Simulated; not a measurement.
## Polymorphs of CaS

Theory: DFT PBE, scalar-relativistic, plane waves, PAW. All cells share a 420 eV cutoff and Γ-centred k meshes spaced at most 0.3 Å⁻¹ (0.19 for metals, 2π included).

All energies are static (0 K, no zero-point motion). The comparison covers the computed candidates alone. No run is spin-polarised.

| # | started from | space group | atoms | V (Å³/atom) | ΔE (meV/atom) | gap on mesh (eV) | rattle test |
| --- | --- | --- | --- | --- | --- | --- | --- |
| 1 | database cell | Fm-3m (No. 225) | 2 | 23.3 | 0 | 2.38 | - |
| 2 | sites of a reported ScGa cell | Cmcm (No. 63) | 4 | 24.6 | 185 | 2.40 | - |
| 3 | zinc blende type | F-43m (No. 216) | 2 | 31.3 | 264 | 3.64 | returns |
| 4 | a random cell | Cmmm (No. 65) | 2 | 22.0 | 371 | 1.49 | - |

The lowest structure: Space group Fm-3m (No. 225), cubic, a = 5.711 Å. Ca has 6 S at 2.86 Å; around S lie 6 Ca at 2.86 Å. Its energy against the elements is -2.170 eV/atom. Formation energies are uncorrected and refer to the lowest elemental structures computed at the same level.

Space group Fm-3m (No. 225). a = 5.711 Å, b = 5.711 Å, c = 5.711 Å, α = 90.00°, β = 90.00°, γ = 90.00°
```
atom  site  symmetry       x       y       z
  Ca    4a      m-3m  0.0000  0.0000  0.0000
   S    4b      m-3m  0.5000  0.0000  0.0000
```

The second: Space group Cmcm (No. 63), orthorhombic, a = 3.864 Å, b = 12.520 Å, c = 4.066 Å. Around Ca lie 5 S at 2.81–2.83 Å; S has 5 Ca at 2.81–2.83 Å.

(1) At what pressure would number 4, the only denser structure, take over if both were incompressible?

## Answers

(1) ΔE/ΔV is 371 meV/atom over 23.29 − 21.97 Å³/atom, about 45 GPa. This crude estimate ignores compression.

Cost: 12 of the runs behind this took 2.5 s to 1.8 min of wall time each (median 7.4 s), on 1 to 10 threads of various Arm Neoverse and Intel Xeon processors (where recorded). Some hosts were shared, and the program was a development build.
